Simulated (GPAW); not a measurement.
# SnAs (Fm-3m) in GPAW: single point with r2SCAN

Aim: the single point of SnAs with r2SCAN.

Program: GPAW 26.7.0. These are calculated values, not measurements. Logs are shortened: lines on timing, memory, paths and dates and some standing lists are left out, and cuts for length are marked. The log counts tension as positive stress, the text compression.

### Step 1. The structure

The structure is cubic, space group Fm-3m (No. 225). The conventional cell has a = 5.681 Å, b = 5.681 Å, c = 5.681 Å, α = 90.00°, β = 90.00°, γ = 90.00°. Sn (site symmetry m-3m) has 6 As at 2.84 Å as nearest neighbours. As (site symmetry m-3m) has 6 Sn at 2.84 Å as nearest neighbours.

### Step 2. Single point, r2SCAN

The input, run.py:

```python
from ase import Atoms
from ase.dft.bandgap import bandgap
from ase.io import write
from ase.units import GPa
from gpaw import GPAW, PW

atoms = Atoms(['Sn', 'As'],
              cell=[[0.0, 2.8405, 2.8405],
                    [2.8405, 0.0, 2.8405],
                    [2.8405, 2.8405, 0.0]],
              scaled_positions=[[0.0, 0.0, 0.0],
                                [0.5, 0.5, 0.5]],
              pbc=True)

calc = GPAW(mode=PW(400),
            xc='MGGA_X_R2SCAN+MGGA_C_R2SCAN',
            kpts={'size': (7, 7, 7), 'gamma': True},
            occupations={'name': 'fermi-dirac', 'width': 0.05},
            nbands=18,
            maxiter=120,
            txt='gpaw.txt')
atoms.calc = calc
energy = atoms.get_potential_energy()
forces = atoms.get_forces()
stress = atoms.get_stress()
calc.write('gs.gpw')
write('result.traj', atoms)
print(f'Energy: {energy:.6f} eV')
print('Forces (eV/A):')
print(forces.round(4))
print('Stress (GPa):', (stress / GPa).round(3))
print('Fermi level:', round(calc.get_fermi_level(), 4), 'eV')
print(f'Gap: {bandgap(calc)[0]:.4f} eV, direct: {bandgap(calc, direct=True)[0]:.4f} eV')
```

Potentials or basis: GPAW PAW data sets (gpaw-data 1.2.1), pw.

On the command line:

```bash
$ OMP_NUM_THREADS=1 python run.py
```

gpaw.txt:

```text
__  _  _
 | _ |_)|_||  |
 |__||  | ||/\| - 26.7.0

Input parameters:
  mode=PW(ecut=400.0),
  kpts=MonkhorstPack(size=(7, 7, 7), gamma=True),
  maxiter=120,
  nbands=18,
  occupations=Occupations(name='fermi-dirac', width=0.05),
  xc=XC(name='MGGA_X_R2SCAN+MGGA_C_R2SCAN')

Diagonalizing LCAO Hamiltonian
Converting LCAO to pw mode

                As

       Sn

Atoms  # Å, Bohr magnetons
|   | symbol |        x |        y |        z |    initial magnetic moments |
|---|--------|----------|----------|----------|-----------------------------|
| 0 |     Sn | 0.000000 | 0.000000 | 0.000000 | ( 0.0000,  0.0000,  0.0000) |
| 1 |     As | 2.840500 | 2.840500 | 2.840500 | ( 0.0000,  0.0000,  0.0000) |

Unit cell  # Å
| periodic |        x |        y |        z |  lengths |    angles |
|----------|----------|----------|----------|----------|-----------|
|      yes | 0.000000 | 2.840500 | 2.840500 | 4.017074 | 60.000000 |
|      yes | 2.840500 | 0.000000 | 2.840500 | 4.017074 | 60.000000 |
|      yes | 2.840500 | 2.840500 | 0.000000 | 4.017074 | 60.000000 |

Number of symmetries: 48
Symmetry operations  # r_c * U_cc + t_c -> r_c
|    | kind |            matrix            |
|----|------|------------------------------|
|  0 |  σ   |  1, 0, 0,  1, 0,-1,  1,-1, 0 |
|  1 |  C2  |  1, 0, 0,  1,-1, 0,  1, 0,-1 |
|  2 |  E   |  1, 0, 0,  0, 1, 0,  0, 0, 1 |
|  3 |  σ   |  1, 0, 0,  0, 0, 1,  0, 1, 0 |
|  4 |  C4  |  1, 0,-1,  1, 0, 0,  1,-1, 0 |
|  5 |  S6  |  1, 0,-1,  1,-1, 0,  1, 0, 0 |
|  6 |  σ   |  1, 0,-1,  0, 1,-1,  0, 0,-1 |
|  7 |  C3  |  1, 0,-1,  0, 0,-1,  0, 1,-1 |
|  8 |  S6  |  1,-1, 0,  1, 0, 0,  1, 0,-1 |
|  9 |  C4  |  1,-1, 0,  1, 0,-1,  1, 0, 0 |
| 10 |  C3  |  1,-1, 0,  0,-1, 1,  0,-1, 0 |
| 11 |  σ   |  1,-1, 0,  0,-1, 0,  0,-1, 1 |
| 12 |  σ   |  0, 1, 0,  1, 0, 0,  0, 0, 1 |
| 13 |  C4  |  0, 1, 0,  0, 1,-1, -1, 1, 0 |
| 14 |  C3  |  0, 1, 0,  0, 0, 1,  1, 0, 0 |
| 15 |  S6  |  0, 1, 0, -1, 1, 0,  0, 1,-1 |
| 16 |  C2  |  0, 1,-1,  1, 0,-1,  0, 0,-1 |
| 17 |  σ   |  0, 1,-1,  0, 1, 0, -1, 1, 0 |
| 18 |  S4  |  0, 1,-1,  0, 0,-1,  1, 0,-1 |
| 19 |  C4  |  0, 1,-1, -1, 1, 0,  0, 1, 0 |
| 20 |  C3  |  0, 0, 1,  1, 0, 0,  0, 1, 0 |
| 21 |  σ   |  0, 0, 1,  0, 1, 0,  1, 0, 0 |
| 22 |  S6  |  0, 0, 1,  0,-1, 1, -1, 0, 1 |
| 23 |  C4  |  0, 0, 1, -1, 0, 1,  0,-1, 1 |
| 24 |  S4  |  0, 0,-1,  1, 0,-1,  0, 1,-1 |
| 25 |  C3  |  0, 0,-1,  0, 1,-1,  1, 0,-1 |
| 26 |  C2  |  0, 0,-1,  0,-1, 0, -1, 0, 0 |
| 27 |  S6  |  0, 0,-1, -1, 0, 0,  0,-1, 0 |
| 28 |  S4  |  0,-1, 1,  1,-1, 0,  0,-1, 0 |
| 29 |  C4  |  0,-1, 1,  0, 0, 1, -1, 0, 1 |
| 30 |  C2  |  0,-1, 1,  0,-1, 0,  1,-1, 0 |
| 31 |  σ   |  0,-1, 1, -1, 0, 1,  0, 0, 1 |
| 32 |  C3  |  0,-1, 0,  1,-1, 0,  0,-1, 1 |
| 33 |  S6  |  0,-1, 0,  0, 0,-1, -1, 0, 0 |
| 34 |  S4  |  0,-1, 0,  0,-1, 1,  1,-1, 0 |
| 35 |  C2  |  0,-1, 0, -1, 0, 0,  0, 0,-1 |
| 36 |  C2  | -1, 1, 0,  0, 1, 0,  0, 1,-1 |
| 37 |  S6  | -1, 1, 0,  0, 1,-1,  0, 1, 0 |
| 38 |  S4  | -1, 1, 0, -1, 0, 1, -1, 0, 0 |
| 39 |  C3  | -1, 1, 0, -1, 0, 0, -1, 0, 1 |
| 40 |  S6  | -1, 0, 1,  0, 0, 1,  0,-1, 1 |
| 41 |  C2  | -1, 0, 1,  0,-1, 1,  0, 0, 1 |
| 42 |  C3  | -1, 0, 1, -1, 1, 0, -1, 0, 0 |
| 43 |  S4  | -1, 0, 1, -1, 0, 0, -1, 1, 0 |
| 44 |  C2  | -1, 0, 0,  0, 0,-1,  0,-1, 0 |
| 45 |  i   | -1, 0, 0,  0,-1, 0,  0, 0,-1 |
| 46 |  σ   | -1, 0, 0, -1, 1, 0, -1, 0, 1 |
| 47 |  C2  | -1, 0, 0, -1, 0, 1, -1, 1, 0 |

BZ-sampling:
  Number of BZ points: 343
  Number of IBZ points: 20

  Monkhorst-Pack size: [7, 7, 7]
  Monkhorst-Pack shift: [0, 0, 0]

K-points  # in reciprocal-cell coordinates
|     |                                coordinates |     weight |
|-----|--------------------------------------------|------------|
|   0 | (  0.00000000,   0.00000000,   0.00000000) | 0.00291545 |
|   1 | (  0.14285714,   0.14285714,   0.00000000) | 0.01749271 |
|   2 | (  0.14285714,   0.14285714,   0.14285714) | 0.02332362 |
|   3 | (  0.28571429,   0.14285714,   0.14285714) | 0.03498542 |
|   4 | (  0.28571429,   0.28571429,   0.00000000) | 0.01749271 |
|   5 | (  0.28571429,   0.28571429,   0.14285714) | 0.06997085 |
|   6 | (  0.28571429,   0.28571429,   0.28571429) | 0.02332362 |
|   7 | (  0.42857143,  -0.28571429,  -0.28571429) | 0.03498542 |
|   8 | (  0.42857143,   0.28571429,  -0.42857143) | 0.13994169 |
|   9 | (  0.42857143,   0.28571429,  -0.28571429) | 0.06997085 |
| ... |                                            |            |
|  19 | (  0.42857143,   0.42857143,   0.42857143) | 0.02332362 |

Plane wave coefficients: 869
Cutoff: 400.0 eV

Spin-components: 1 (collinear spins)
Bands:           18
Projectors:      11
Spin-degeneracy: 2
Datatype:        complex128

Parallelization:
  kpt:    1
  domain: 1
  band:   1

Density:
  Valence electrons: 19.0
  Components: 1
  Grid points: [20 20 20]
  Charge: 0.0  # |e|

Potential:
  Grid points: [20 20 20]

species:
  Sn:
    name:    Tin
    Z:       50.0
    valence: 14
    core:    36
    charge:  0.0  # [|e|]
    compensation charges:
      type: gauss
      rc: 0.38  # [Å]
      lmax: 2
    cutoffs:
      filter: 2.23  # [Å]
      core: 2.35  # [Å]
    projectors
    | kind |    occ | energy [eV] | rcut [Å] |
    |------|--------|-------------|----------|
    |   5s |  2.000 |     -10.538 |    1.201 |
    |   5p |  2.000 |      -3.696 |    1.270 |
    |   4d | 10.000 |     -25.845 |    1.185 |
    |    s |        |      16.674 |    1.201 |
    |    p |        |      23.515 |    1.270 |
    |    d |        |       1.367 |    1.185 |

    Using partial waves for Sn as LCAO basis

  As:
    name:    Arsenic
    Z:       33.0
    valence: 5
    core:    28
    charge:  0.0  # [|e|]
    compensation charges:
      type: gauss
      rc: 0.33  # [Å]
      lmax: 2
    cutoffs:
      filter: 1.87  # [Å]
      core: 2.96  # [Å]
    projectors
    | kind |    occ | energy [eV] | rcut [Å] |
    |------|--------|-------------|----------|
    |   4s |  2.000 |     -14.487 |    1.058 |
    |   4p |  3.000 |      -5.196 |    1.058 |
    |    s |        |      12.725 |    1.058 |
    |    p |        |      22.016 |    1.058 |
    |    d |        |       0.000 |    1.058 |

    Using partial waves for As as LCAO basis

Reference energy: -229513.666907  # eV

eigensolver:
  PPCG
  Converge bands: occupied
  niter=2

density mixing:
  MSR1-Mixer
  Pratt-step length: 0.05
  Maximum mixing coefficient: 0.75
  Old densities: 10
  SVD Regularization: 0.005
  Good broyden scale: 1.0
  Trust region scale: 1.0
  Backstep threshold: 4.0
  History deletion threshold: 6.0
  Fourier metric: weight=20.0, sigma=0.015

occupation numbers:
  Fermi-Dirac:
    width: 0.0500  # eV

poisson solver:
  ecut: 3200.0  # eV

xc functional:
  name: MGGA_X_R2SCAN+MGGA_C_R2SCAN with 2 nearest neighbor stencil

convergence criteria:
- Maximum [total energy] change in last 3 cyles: 0.0005 eV / valence electron
- Maximum integral of absolute [dens]ity change: 0.0001 electrons / valence electron
- Maximum integral of absolute [eigenst]ate change: 4e-08 eV^2 / valence electron
maximum number of iterations: 120

SCF iterations
|iter     | |      energy | eigst |  dens |
|---------|-|-------------|-------|-------|
|iter:   1| |  -33.976133 | -0.25 |       |
|iter:   2| |  -31.850537 | -1.37 | -1.38 |
|iter:   3| |-206848.217461 | +4.85 | -1.34 |
|iter:   4| |  -15.166676 | +1.84 | +1.64 |
|iter:   5| |  -31.755637 | +0.54 | -0.80 |
|iter:   6| |  -31.834061 | -1.50 | -1.81 |
|iter:   7| |  -31.832580 | -3.32 | -2.09 |
|iter:   8| |  -31.832152c| -4.74 | -2.53 |
|iter:   9| |  -31.832135c| -5.16 | -2.78 |
|iter:  10| |  -31.832134c| -6.05 | -3.21 |
|iter:  11| |  -31.832133c| -6.40 | -3.40 |
|iter:  12| |  -31.832133c| -7.51c| -3.67 |
|iter:  13| |  -31.832134c| -7.69c| -3.85 |
|iter:  14| |  -31.832135c| -7.78c| -4.09c|

Converged in 14 steps
Energy contributions relative to reference atoms: (reference = -229513.666907)

Energy contributions:
  Kinetic:          22.114203
  Coulomb:         -19.664933
  Zero:             -0.141274
  External:          0.000000
  Xc:              -34.135224
  Entropy:          -0.009816
  Spinorbit:         0.000000
  ----------------------------
  Free energy:     -31.837044
  Extrapolated:    -31.832135

dipole moment: (-19.042180, -19.042180, -19.042180)  # |e|*Ang

Fermi level: 7.587
Eigenvalues  # (at kpt = [0.000, 0.000, 0.000])
| band index |      eig [eV] | occ [0-2] |
|------------|---------------|-----------|
|          0 |       -14.861 |     2.000 |
|        ... |               |           |
|          2 |       -14.833 |     2.000 |
|          3 |       -14.833 |     2.000 |
|          4 |       -14.833 |     2.000 |
|          5 |        -6.513 |     2.000 |
|          6 |         5.196 |     2.000 |
|          7 |         6.148 |     2.000 |
[... 8 lines left out ...]
|         16 |        16.288 |     0.000 |
|         17 |        16.788 |     0.000 |

No gap
No difference between direct/indirect transitions

Forces  # eV/Ang
|        x |        y |       z |
|----------|----------|---------|
| -0.00000 |  0.00000 | 0.00000 |  # Sn   0
| -0.00000 | -0.00000 | 0.00000 |  # As   1

Stress tensor  # eV/Ang^3
|         x |         y |         z |
|-----------|-----------|-----------|
| -0.001467 |  0.000000 |  0.000000 |
|  0.000000 | -0.001467 | -0.000000 |
|  0.000000 | -0.000000 | -0.001467 |

# Writing to gs.gpw (mode='')
```

Wall time 13 s (1 thread of Intel Xeon 6975P-C (Granite Rapids), shared host); peak memory 0.26 GiB.

These settings aren't checked as converged: the numbers below hold their error.

Results:

```
Free energy            : -31.8370 eV
Pressure               : 0.2 GPa
Band gap on the k mesh : none (metal or under the smearing width)
```

Caveat: the cutoff is short for stress and forces, so pressures can be off by a GPa or more; the PAW data sets were made with another functional, which shifts forces and pressure a little.
